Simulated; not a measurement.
HfS3: a sublattice moved along a line

Theory: DFT PBEsol, scalar-relativistic, plane waves, PAW. Cutoff 420 eV, Γ-centred 6×8×4 k-points, Gaussian smearing of 0.05 eV. Spin–orbit coupling is left out, which can shift energies with elements as heavy as these. No spin polarisation. Energies are free energies at this smearing, counted from the undisturbed cell; pressure is positive in compression.

The starting cell (relaxed at this level; it needn't be the usual structure):

```
Hf S
1.0
     5.03894    0.00000    0.01776
     0.00000    3.56800    0.00000
    -1.15211    0.00000    9.00592
Hf S
2 6
Direct
  0.28388 0.75000 0.65263
  0.71612 0.25000 0.34737
  0.88567 0.75000 0.17656
  0.11433 0.25000 0.82344
  0.23816 0.25000 0.44667
  0.76184 0.75000 0.55333
  0.52946 0.25000 0.82375
  0.47054 0.75000 0.17625
```

The cell holds layers and no dispersion correction was added, so their binding is poorly described.

Every Hf atom is moved by x along the Cartesian unit vector (0.000, 1.000, 0.000); the cell and all other atoms stay fixed.

| x (Å) | ΔE (meV/cell) |
| --- | --- |
| -0.5000 | 3021.6 |
| -0.2500 | 690.6 |
| 0.0000 | 0.0 |
| 0.1250 | 165.6 |
| 0.1875 | 379.9 |
| 0.3125 | 1104.6 |
| 0.3750 | 1627.6 |
| 0.4375 | 2264.8 |

Task: Predict the pressure (GPa) at each point.

Result:
| x (Å) | pressure (GPa) |
| --- | --- |
| -0.5000 | 11.0 |
| -0.2500 | 2.7 |
| 0.0000 | 0.0 |
| 0.1250 | 0.7 |
| 0.1875 | 1.5 |
| 0.3125 | 4.3 |
| 0.3750 | 6.2 |
| 0.4375 | 8.4 |

Cost: 8 runs of about 8.6 core-minutes in all, on Arm Neoverse V1 (shared hosts).